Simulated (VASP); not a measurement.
NiH, 2 atoms in the cell. Symmetry: Fm-3m, No. 225, cubic system. The conventional cell has a = 3.677 Å, b = 3.677 Å, c = 3.677 Å, α = 90.00°, β = 90.00°, γ = 90.00°. Around Ni (site symmetry m-3m) lie 6 H at 1.84 Å. H (site symmetry m-3m) has 6 Ni at 1.84 Å as nearest neighbours. The cell comes from a database or a generator and needn't be the stable form of this composition.

```yaml
Program: VASP 6.6.1
Task: single point
Functional: PBE
Dispersion: D4
Potentials_or_basis: VASP PAW PBE potentials, release 64 (Ni, H)
Cutoff: 520 eV
k_mesh: 12 × 12 × 12
Occupations: tetrahedron
Spin: collinear spin, zero start
Starting_moments: "[-0.0, 0.0] μB"
Fixed_moment: 0 μB
Hubbard_terms: Ni d U = 6.0 eV
Dipole_correction: no
Further_INCAR_settings: ALGO = Normal; EDIFF = 1e-06; NBANDS = 16
```

Potentials or basis: VASP PAW PBE potentials, release 64 (Ni, H).

The run is started by

```bash
$ cat potpaw_PBE.64/Ni/POTCAR potpaw_PBE.64/H/POTCAR > POTCAR
$ mpirun -np 1 vasp_std > vasp.out
```

Hardware: 1 thread of AMD EPYC 9R45 96-Core Processor (Zen 5) (shared host).

Problem. Estimate the wall time of this run.

Solution. It took 18 s on 1 thread of AMD EPYC 9R45 96-Core Processor (Zen 5) (shared host), peak memory 0.12 GiB. Counts: scf iterations 13, k points 72.
